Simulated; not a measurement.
Te2Au:

```
CELL_PARAMETERS angstrom
3.59735 -2.20730 0.00000
3.59735 2.20730 0.00000
-0.00336 0.00000 5.07030
ATOMIC_POSITIONS crystal
Au 0.00000 0.00000 0.00000
Te 0.31065 0.31065 0.71167
Te 0.68935 0.68935 0.28833
```

Base run:

```yaml
Program: an electronic-structure code
Functional: PBEsol
Potentials_or_basis: built-in PAW
Cutoff: "420 eV (not typed: the program's choice for these potentials)"
k_mesh: 5 × 5 × 4
Occupations: fermi-dirac, width 0.05 eV
Spin: spin-orbit coupling, no magnetisation
```

Its results: band gap on the k mesh none (metal or under the smearing width); pressure -2.4 GPa; largest force 0.097 eV/Å.

Problem. The run is repeated on the same cell with these changes: functional from PBEsol to LDA. What comes out?

Solution. Band gap on the k mesh none (metal or under the smearing width); pressure -4.1 GPa; largest force 0.053 eV/Å.

LDA binds more tightly than PBEsol, so the same cell stands under less pressure.

Caveats: the PAW data sets come from PBE, with cores solved anew for the run's functional, which leaves a small shift of forces and pressure.

Wall time of the runs with 3 atoms in the input: LDA band structure with spin-orbit coupling, 2.3 min; PBEsol band structure with spin-orbit coupling, 2.3 min. They ran on 2 threads of Arm Neoverse V1. The times give a sense of scale, and aren't a controlled comparison. The hosts were shared, and the program was a development build.
